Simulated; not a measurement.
The same calculation of Ta2O5, space group Pmmm as a Python script and as an input file (unnamed code through its Python package).

Run as a notebook:

**Cell 1**
```python
import json
import warnings

import dft as az
from ase import Atoms
from ase.data import atomic_numbers
from ase.io import write
import numpy as np
import spglib
```

**Cell 2**
```python
params = {
    "cutoff_ev": 510,
    "kgrid": (6, 6, 4),
    "occupations": "Marzari-Vanderbilt",
}
```

**Cell 3**
```python
def edges_and_angles(cell):
    cell = np.asarray(cell)
    a, b, c = np.linalg.norm(cell, axis=1)
    cosines = cell[1] @ cell[2] / (b * c), cell[0] @ cell[2] / (a * c), cell[0] @ cell[1] / (a * b)
    return (a, b, c, *np.degrees(np.arccos(cosines)))
```

**Cell 4**
```python
warnings.simplefilter("ignore", az.DeckWarning)
```

**Cell 5**
```python
lattice = az.Lattice.of(
    [3.677, 0.0, 0.0],
    [0.0, 3.897, 0.0],
    [0.0, 0.0, 6.217],
)
sites = [
    ("Ta", [0.5, 0.0, 0.5]),
    ("Ta", [0.0, 0.0, 0.0]),
    ("O", [0.0, 0.0, 0.319]),
    ("O", [0.0, 0.0, 0.681]),
    ("O", [0.5, 0.5, 0.5]),
    ("O", [0.5, 0.0, 0.0]),
    ("O", [0.0, 0.5, 0.0]),
]
ta2o5 = az.Crystal(lattice=lattice)
for symbol, position in sites:
    ta2o5 = ta2o5.atom(symbol, position)
```

**Cell 6**
```python
# edges free, angles fixed
calculation = (
    ta2o5.calculation()
    .functional(az.Functional.PBE)
    .basis(params["cutoff_ev"])
    .kpoints(*params["kgrid"])  # the mesh must be finer for metals
    .occupations(params["occupations"])
    .relax(fix_cell=["angles"])  # relax until the tolerances are met
    .density_of_states(energy_step=0.1, method="smearing", broadening_width=0.15, projected=True)
    .potential()
)
outcome = calculation.run(events_out="ta2o5.ndjson")
with open("ta2o5.ndjson") as stream:
    events = [json.loads(line) for line in stream]
steps = [e["data"] for e in events if e["event"] == "relax_step"]
r = outcome.report
```
Output:
```text
RunWarning: on these k-points the computed levels leave a gap of 0.2117 eV at the electron count, 2.1 widths of the cold smearing (0.1000 eV); against the step filling of these same bands (every level under the gap full, every level over it empty) smearing [...]
```

**Cell 7**
```python
{key: value for key, value in r.items() if isinstance(value, (int, float)) and "ev" in key}
```
Output:
```text
{'gap_by_band_count_ev': 0.33179194785225263,
 'fermi_energy_ev': 8.704319687023002,
 'harris_foulkes_ev': -22706.99899293325,
 'scf_correction_max_component_ev_ang': 6.465745408760418e-06,
 'free_energy_ev': -22706.998992933222,
 'internal_energy_ev': -22706.99899293589,
 'lagrangian_ev': -22706.99899361179,
 'energy_sigma0_ev': -22706.99899293411,
 'lagrangian_sigma0_ev': -22706.998993612677,
 'lagrangian_above_aufbau_ev': -6.9264854775334895e-12,
 'entropy_ts_ev': -2.6673249825844076e-09,
 'loop_fermi_energy_ev': 8.704319687023037,
 'occupations_fermi_energy_ev': 8.704319687023002}
```

**Cell 8**
```python
r["mixing_algorithm"], r["preconditioner"], r["eigensolver"]
```
Output:
```text
('MSR1', 'Resta', 'band_cg')
```

**Cell 9**
```python
for s in steps:
    flag = "" if s["accepted"] else "  (rejected)"
    print("step %2d  E = %.5f eV  largest force component = %.4f eV/A%s" % (s["step"], s["lagrangian_ev"], s["allowed_force_max_ev_ang"], flag))
```
Output:
```text
step  1  E = -22706.75955 eV  largest force component = 0.8544 eV/A
step  2  E = -22706.98115 eV  largest force component = 0.6047 eV/A
step  3  E = -22706.99654 eV  largest force component = 0.0381 eV/A
step  4  E = -22706.99861 eV  largest force component = 0.0059 eV/A
step  5  E = -22706.99863 eV  largest force component = 0.0010 eV/A
step  6  E = -22706.99899 eV  largest force component = 0.0012 eV/A
```

**Cell 10**
```python
first, last = steps[0], steps[-1]
symbols = [site.symbol for site in outcome.lattice.sites]
print(f"energy gained {first['lagrangian_ev'] - last['lagrangian_ev']:.4f} eV in {len(steps) - 1} steps")
for label, vectors in (("before", first["cell_ang"]), ("after", outcome.lattice.cell_ang)):
    print(label, "a b c (A) {:.4f} {:.4f} {:.4f}  angles {:.2f} {:.2f} {:.2f}".format(*edges_and_angles(vectors)), f" V = {abs(np.linalg.det(vectors)):.3f} A^3")
print("final stress xx yy zz (GPa, compression positive):", np.round(np.diag(r["stress_gpa"]), 3) + 0.0)
```
Output:
```text
energy gained 0.2394 eV in 5 steps
before a b c (A) 3.6770 3.8970 6.2170  angles 90.00 90.00 90.00  V = 89.085 A^3
after a b c (A) 3.6920 3.8845 6.5257  angles 90.00 90.00 90.00  V = 93.587 A^3
final stress xx yy zz (GPa, compression positive): [ 0.006 -0.01   0.023]
```

**Cell 11**
```python
change = np.array(last["positions_ang"]) @ np.linalg.inv(last["cell_ang"]) - np.array(first["positions_ang"]) @ np.linalg.inv(first["cell_ang"])
moved = np.linalg.norm(change @ np.array(last["cell_ang"]), axis=1)
print("displacement within the cell, strain taken out (A):", " ".join(f"{s}:{d:.3f}" for s, d in zip(symbols, moved)))

relaxed = Atoms(symbols, positions=[site.position_ang for site in outcome.lattice.sites], cell=outcome.lattice.cell_ang, pbc=True)
write("relaxed.cif", relaxed, format="cif")
```
Output:
```text
displacement within the cell, strain taken out (A): Ta:0.000 Ta:0.000 O:0.009 O:0.009 O:0.000 O:0.000 O:0.000
```

**Cell 12**
```python
print("relaxed fractional positions")
for site in outcome.lattice.sites:
    print(f"  {site.symbol:2s}", " ".join(f"{v % 1:8.5f}" for v in np.round(site.position_frac, 5)))

fractions = [site.position_frac for site in outcome.lattice.sites]
numbers = [atomic_numbers[s] for s in symbols]
for tolerance in (1e-3, 1e-2, 1e-1):
    print(f"space group at {tolerance} A:", spglib.get_spacegroup((outcome.lattice.cell_ang, fractions, numbers), symprec=tolerance))
```
Output:
```text
relaxed fractional positions
  Ta  0.50000  0.00000  0.50000
  Ta  0.00000  0.00000  0.00000
  O   0.00000  0.00000  0.32035
  O   0.00000  0.00000  0.67965
  O   0.50000  0.50000  0.50000
  O   0.50000  0.00000  0.00000
  O   0.00000  0.50000  0.00000
space group at 0.001 A: Pmmm (47)
space group at 0.01 A: Pmmm (47)
space group at 0.1 A: Pmmm (47)
```

**Cell 13**
```python
print("%-22s %14.5f eV" % ("F = E - TS", r["free_energy_ev"]))
print("%-22s %14.5f eV" % ("E", r["internal_energy_ev"]))
print("%-22s %14.5f eV" % ("Harris-Foulkes", r["harris_foulkes_ev"]))
print("%-22s %14.5f eV" % ("Fermi level", r["fermi_energy_ev"]))
```
Output:
```text
F = E - TS               -22706.99899 eV
E                        -22706.99899 eV
Harris-Foulkes           -22706.99899 eV
Fermi level                   8.70432 eV
```

**Cell 14**
```python
# d-band centre and width over a window about the Fermi level
dos = outcome.density_of_states()
energy = np.asarray(dos.energies_ev) - dos.fermi_ev
window = (energy > -10) & (energy < 3)
for index, site in enumerate(outcome.projected_density_of_states().sites):
    for shell in site.shells:
        if shell.l == 2:
            g = sum(np.sum(part.g_bin_mean_per_ev, axis=0) for part in shell.curves)[window]
            if g.sum() > 1e-6:
                centre = (g * energy[window]).sum() / g.sum()
                width = np.sqrt((g * (energy[window] - centre) ** 2).sum() / g.sum())
                print(f"site {index} {site.species} {shell.label}: centre {centre:.3f} eV, rms width {width:.3f} eV")
```
Output:
```text
site 0 Ta 5D: centre -1.081 eV, rms width 3.235 eV
site 1 Ta 5D: centre -2.803 eV, rms width 3.279 eV
```

**Cell 15**
```python
v = outcome.potential()
line = v.v_es_ev.mean(axis=(0, 1))
print("planar mean of the electrostatic potential along the third grid axis (eV):")
np.round(line[:: max(len(line) // 12, 1)], 3)
```
Output:
```text
planar mean of the electrostatic potential along the third grid axis (eV):
array([-7.524,  2.152, 10.911, 11.056,  6.784,  3.657, -4.48 , -0.513,
        5.455,  8.749, 12.085,  8.092, -4.586])
```

`input.yaml`:
```yaml
crystal:
  lattice:
    - [3.677, 0.0, 0.0]
    - [0.0, 3.897, 0.0]
    - [0.0, 0.0, 6.217]
  atoms:
    - { symbol: Ta, position: [0.5, 0.0, 0.5] }
    - { symbol: Ta, position: [0.0, 0.0, 0.0] }
    - { symbol: O, position: [0.0, 0.0, 0.319] }
    - { symbol: O, position: [0.0, 0.0, 0.681] }
    - { symbol: O, position: [0.5, 0.5, 0.5] }
    - { symbol: O, position: [0.5, 0.0, 0.0] }
    - { symbol: O, position: [0.0, 0.5, 0.0] }
basis:
  ecutwfc: 510.0
kpoints:
  mp_grid: { grid: [6, 6, 4] }
hamiltonian:
  xc: pbe
scf:
  occupations: { method: cold }
relax:
  cell: { fix: [angles] }
output:
  write_potential: true
  dos: { de: 0.1, method: { smearing: { sigma: 0.15 } }, projected: true }
```

On the command line:
```console
$ dft run input.yaml --threads 1 --pin off --max-ram 3072MiB --backend cpu --events-out ev --progress --plain --runs-dir out
Engine: dft, aarch64-unknown-linux-gnu
Pseudopotentials: kind: paw
Pseudopotential: Ta, paw, valence charge 13, recommended cutoff 420 eV (normal), Ta.paw
Pseudopotential: O, paw, valence charge 6, recommended cutoff 420 eV (normal), O.paw
Functional definition: PBE
  parameter kappa = 0.804
  parameter beta = 0.06672455060314922
  exchange = pbe_x(kappa = kappa, mu = beta*pi^2/3)
  correlation = pbe_c(beta = beta)
Crystal: 7 atoms, lattice volume = 89.085 Å³
Basis set: ecut = 510 eV, 2349 PW (Γ), exchange–correlation on 60×60×96 points (8 copies of the dense FFT grid, shifted against one another)
Bands: 35, of which v1, the nominal top of the filled ones, is band 28 counted from 1 (27 counted from 0)
Symmetry: 8 space group operations
Space group: Pmmm (ITA 47), of the structure as read, at distance tolerance 4.5e-5 Å
k-points: 48 of 144
Non-local potential: Ta, projectors of the file, l = 0: 3, l = 1: 2, l = 2: 2, l = 3: 1
Non-local potential: O, projectors of the file, l = 0: 2, l = 1: 2, l = 2: 1
PAW form: soft (Blöchl's): semilocal exchange-correlation on the pseudo side does not see the compensation charge
PAW one-centre angular grid: Ta, 590 points (default); XC on 64 Gauss nodes
PAW one-centre angular grid: O, 110 points (default); XC on 64 Gauss nodes
Initial density: superposition of atomic densities (neutral atoms: chi_scale 0, normalization atom), corrected by the library's trained network
Initial wavefunctions: pseudopotential atomic-orbital guess
Functional: x = pbe(κ = 0.804, μ = 0.2195149727645171), c = pbe(β = 0.06672455060314922)
SCF iter   1: F=—  HF=-22706.774937 eV  |F-HF|=—  |Δ(HF+E_count)|=         —  Δρ=8.33e-3  dr2=7.29e-2  ethr=1.77e-3  ⟨swp⟩=5.5  Hψ=7010  notcnv=0  defer=1
preconditioner: auto → Resta (q_TF=auto, 2.525 Å⁻¹)  ε∞=6.2  [insulator: Δε(μ)=0.538 eV  Ē_g=10.894 eV  σ=0.100 eV  W_gap=1.00  n_scr=20 (ndim 8)  ℏωp=24.9 eV  f_vac=0.092  D(μ)=0.00/eV (n_scr^D=0)  ε∞_Penn≈6.2]
SCF iter   2: F=—  HF=-22706.747303 eV  |F-HF|=—  |Δ(HF+E_count)|=   1.29e-2  S|Δr|=   2.80e-2  Δρ=4.10e-3  dr2=1.31e-2  ethr=1.30e-4  ⟨swp⟩=2.1  Hψ=2668  notcnv=0  defer=17
SCF iter   3: F=—  HF=-22706.732822 eV  |F-HF|=—  |Δ(HF+E_count)|=   1.56e-3  S|Δr|=   2.46e-2  Δρ=2.06e-3  dr2=4.67e-3  ethr=2.33e-5  ⟨swp⟩=2.1  Hψ=2201  notcnv=0  defer=17
SCF iter   4: F=—  HF=-22706.759722 eV  |F-HF|=—  |Δ(HF+E_count)|=   9.26e-4  S|Δr|=   5.27e-2  Δρ=4.82e-4  dr2=2.13e-4  ethr=8.34e-6  ⟨swp⟩=2.4  Hψ=2549  notcnv=0  defer=17
SCF iter   5: F=—  HF=-22706.759779 eV  |F-HF|=—  |Δ(HF+E_count)|=   5.69e-5  S|Δr|=    0.00e0  Δρ=4.16e-4  dr2=1.36e-4  ethr=3.81e-7  ⟨swp⟩=2.0  Hψ=2632  notcnv=0  defer=17
SCF iter   6: F=—  HF=-22706.759760 eV  |F-HF|=—  |Δ(HF+E_count)|=   1.83e-5  S|Δr|=    0.00e0  Δρ=1.03e-4  dr2=8.75e-6  ethr=2.44e-7  ⟨swp⟩=2.0  Hψ=2475  notcnv=0  defer=17
SCF iter   7: F=—  HF=-22706.759545 eV  |F-HF|=—  |Δ(HF+E_count)|=   2.15e-4  S|Δr|=    0.00e0  Δρ=4.59e-5  dr2=1.61e-6  ethr=1.56e-8  ⟨swp⟩=2.0  Hψ=2776  notcnv=0  defer=17
SCF iter   8: F=—  HF=-22706.759546 eV  |F-HF|=—  |Δ(HF+E_count)|=   6.02e-7  S|Δr|=    0.00e0  Δρ=2.43e-5  dr2=4.07e-7  ethr=2.87e-9  ⟨swp⟩=2.0  Hψ=2497  notcnv=0  defer=17
SCF iter   9: F=-22706.759546 eV  HF=-22706.759546 eV  |F-HF|=2.46e-8  |Δ(HF+E_count)|=   7.67e-8  S|Δr|=    0.00e0  Δρ=4.92e-6  dr2=2.60e-8  ethr=1.79e-10  ⟨swp⟩=9.2  Hψ=11817  notcnv=0
WARN: on these k-points the computed levels leave a gap of 0.2117 eV at the electron count, 2.1 widths of the cold smearing (0.1000 eV); against the step filling of these same bands (every level under the gap full, every level over it empty) smearing changes F+E_penalty+E_count by +0.448 meV and its σ→0 estimate by +0.314 meV; at least one of the two is [...]
SCF 1 converged in 9 iterations: F = -22706.759546 eV  dr2 = 2.60e-8
  greatest PAW one-centre occupation: 0.999 electrons in one spin orbital (limit 2), on the Ta atom at site 1 (counted from 0), in its partial waves of l = 0
relax step   1: F+E_penalty+E_count = -22706.75954606 eV  Δ(F+E_penalty+E_count) = +0.000e0 eV  max|allowed force component| = 8.544e-1 eV/Å  Δτ_max = 0.0000 Å  P = +8.572 GPa  Ω = 89.085 Å³  fix = [alpha, beta, gamma]  (9 SCF iters, dr2 threshold 1.00e-7 eV, accepted)
Crystal: 7 atoms, lattice volume = 93.525 Å³
Basis set: ecut = 510 eV, 2425 PW (Γ), exchange–correlation on 60×60×96 points (8 copies of the dense FFT grid, shifted against one another)
Initial density: handed on by an earlier stage of this run
Initial wavefunctions: those handed on with the density
iter 1 solved again at ethr=1.82e-4 eV; its pass at ethr=3.10e-3 eV (dr2=1.02e-1 eV) is discarded
SCF iter   1: F=—  HF=-22707.004306 eV  |F-HF|=—  |Δ(HF+E_count)|=         —  Δρ=1.04e-2  dr2=1.03e-1  ethr=1.82e-4  ⟨swp⟩=1.0  Hψ=9506  notcnv=0
preconditioner: auto → LDOS  [metal: Δε(μ)=0.054 eV  Ē_g=10.515 eV  σ=0.100 eV  W_gap=0.40  n_scr=20 (ndim 8)  ℏωp=24.3 eV  f_vac=0.113  D(μ)=0.66/eV (n_scr^D=2)  β→1.0]
SCF iter   2: F=—  HF=-22707.083940 eV  |F-HF|=—  |Δ(HF+E_count)|=   7.96e-2  S|Δr|=    0.00e0  Δρ=2.23e-2  dr2=4.48e-1  ethr=1.82e-4  ⟨swp⟩=2.8  Hψ=3228  notcnv=0  recentre
preconditioner: auto → Resta (q_TF=auto, 2.505 Å⁻¹)  ε∞=6.2  [insulator: Δε(μ)=0.266 eV  Ē_g=10.618 eV  σ=0.100 eV  W_gap=1.00  n_scr=20 (ndim 8)  ℏωp=24.3 eV  f_vac=0.103  D(μ)=0.21/eV (n_scr^D=0)  ε∞_Penn≈6.2  β→0.5]
SCF iter   3: F=—  HF=-22706.981928 eV  |F-HF|=—  |Δ(HF+E_count)|=   1.02e-1  S|Δr|=    0.00e0  Δρ=2.67e-3  dr2=5.48e-3  ethr=1.82e-4  ⟨swp⟩=2.1  Hψ=3235  notcnv=0  defer=92
[... 97 lines left out ...]
  E_local      = -3832.744384  (includes V_loc(G=0)·N_el)
  E_nonlocal   = 267.948187
  E_hartree    = 1367.544121
  E_xc         = -801.185066
  E_vxc        = -872.382341  (∫ρ·V_xc dr)
  E_paw        = -17583.676032  (= ΣΔE_a)
  E_vpaw       = -404.351158  (= ΣTr[D̂ρ^β])
  E_aug_tail   = 0.004635  (compensation charges beyond the density's cutoff)
  E_ewald      = -3720.552804
  E_smearing   = 0.000000  (= −TS)
  E_closure    = -0.000000  (closes the sum)
  E_count      = -0.000001  (occupations off the electron count; not in F)
  Σ components = -22706.998993   (vs F -22706.998993, Δ=0.00e0)
--- Forces (eV/Å), atoms counted from 1 ---
  atom   1  Ta    -0.00000000     0.00000000     0.00000000
  atom   2  Ta    -0.00000000    -0.00000000     0.00000000
  atom   3  O      0.00000000     0.00000000    -0.00117328
  atom   4  O     -0.00000000    -0.00000000     0.00117328
  atom   5  O     -0.00000000     0.00000000     0.00000000
  atom   6  O      0.00000000     0.00000000     0.00000000
  atom   7  O     -0.00000000     0.00000000     0.00000000
  max |Σ_I F_I| component: 1.89e-29 eV/Å
--- Stress (GPa, compression-positive) ---
        0.006384       0.000000       0.000000
        0.000000      -0.009732       0.000000
        0.000000       0.000000       0.023385
  P = ⅓ Tr σ = 0.0067 GPa (0.067 kbar)
--- Band table (eV; the first three rows and the last of 48) ---
  k-point 0: bands = ["-61.6319", "-59.1816", "-28.1839", "-27.9104", "-27.8041", "-25.9916", "-25.8561", "-25.6436", "-10.6068", "-10.2521", "-9.8876", "-8.6555", "-8.6103", "1.8097", "2.7981", "4.7259", "4.8039", "4.8456", "5.4467", "5.5819", "5.7756", "6.1387", "6.4827", "6.5841", "6.8462", "7.4828", "7.6136", "7.8031", "8.9403", "9.3892", "9.7256", "10.5987", "10.8610", "11.7772", "12.9414"]
  k-point 1: bands = ["-61.6319", "-59.1816", "-28.1834", "-27.9104", "-27.8041", "-25.9917", "-25.8572", "-25.6436", "-10.5468", "-10.2594", "-9.8217", "-8.8531", "-8.5827", "2.2324", "2.8689", "4.6275", "4.8151", "4.8393", "5.4179", "5.4279", "5.9006", "6.1270", "6.2890", "6.4119", "6.5124", "7.2404", "7.6018", "7.8022", "9.2463", "9.3936", "9.8495", "10.8538", "10.8937", "11.6333", "13.5624"]
  k-point 2: bands = ["-61.6319", "-59.1816", "-28.1828", "-27.9104", "-27.8041", "-25.9917", "-25.8583", "-25.6436", "-10.4838", "-10.2701", "-9.7102", "-9.0715", "-8.5781", "2.8119", "2.9491", "4.5166", "4.7866", "4.8506", "5.3564", "5.4008", "5.4404", "6.0540", "6.1136", "6.2990", "6.4545", "7.1601", "7.5913", "7.8013", "9.3980", "9.5522", "9.9917", "10.8466", "11.2136", "11.4707", "14.0953"]
  k-point 47: bands = ["-61.6299", "-59.1798", "-28.1627", "-28.0115", "-27.9011", "-26.2172", "-25.8395", "-25.7490", "-9.3677", "-9.1661", "-8.8853", "-7.9564", "-7.1515", "1.0229", "1.3513", "1.9635", "2.5914", "2.8592", "2.9591", "4.0529", "4.3745", "4.4170", "4.9766", "4.9859", "5.2768", "6.2164", "7.5644", "8.5023", "9.3910", "11.6145", "11.9613", "12.7124", "14.1642", "14.3816", "15.9920"]
--- Relaxed structure (5 steps of the walk, 5 accepted, 1 SCFs on fresh bases) ---
  F+E_penalty+E_count = -22706.99899361 eV   max|allowed force component| = 1.173e-3 eV/Å   (the final SCF, on the basis selected at the relaxed cell)
  beside F it holds: electron-count term
  cell:  # Å, volume = 93.5871 Å³
    - [3.6919637987587577, -1.4897047963067055e-127, 1.7257275409451958e-112]
    - [-1.5788358964392795e-127, 3.884467685229676, 4.4464427069468816e-129]
    - [2.9178265221801145e-112, 7.093542291272456e-129, 6.525696544636129]
  atoms:
    - { symbol: Ta, position: [0.49999999999999994, 3.530059650990204e-36, 0.5] }
    - { symbol: Ta, position: [-6.076724417509493e-34, 3.530059650990204e-36, -3.986128991881277e-20] }
    - { symbol: O, position: [-4.817503667318057e-34, -8.82514912747551e-36, 0.32034765443504193] }
    - { symbol: O, position: [-2.427768728164736e-34, -8.82514912747551e-36, 0.6796523455649581] }
    - { symbol: O, position: [0.49999999999999994, 0.4999999999999999, 0.5] }
    - { symbol: O, position: [0.49999999999999994, 3.530059650990204e-36, -3.986128991881268e-20] }
    - { symbol: O, position: [5.927936856005797e-36, 0.4999999999999999, -3.9861289918812756e-20] }
```

Absolute energies stand on the zero of these potentials, so only differences at equal settings mean something. A total without «per atom» is that of the cell as typed. Spin is left out of this run. Semilocal gaps usually lie well under measured ones. Under fixed occupations the level called the Fermi level is the highest filled one on the SCF mesh; off the mesh a filled band can lie a little above it. Only differences from the Fermi energy are physical; the zero of the scale is a convention. Projections exist only for the shells that the potentials hold, some of them semicore, and samples at single energies can miss narrow peaks. Energies along a relaxation are free energies. Rows at an unchanged volume are solved on a plane-wave basis chosen afresh for that cell, so the energy jumps there and such rows are no steps of the walk. In a crystal with a gap the Fermi level's place inside it depends on smearing and mesh. The crystal has a gap of about 0.33 eV on the mesh; any density of states at or just above the Fermi level is the tail of the broadening. The structure is a deposited one; some such entries were measured under pressure or heat, so a shift against it needn't be the functional's error alone. Gaps and levels are Kohn-Sham values on a finite set of k-points, without spin-orbit coupling. Warnings are shown shortened and without file and line. The computed bands are complete only to about 4.2 eV above the Fermi level; beyond that the density of states is undercounted. A band centre counts only the states inside the window taken. The script silences the warnings on its input, which a real study should read. The whole script took 2.2 min on 1 thread of Arm Neoverse V1, on a shared host, peak memory 0.58 GiB.

(A comment or docstring line of the script was reworded after the run, the code is as it ran.)
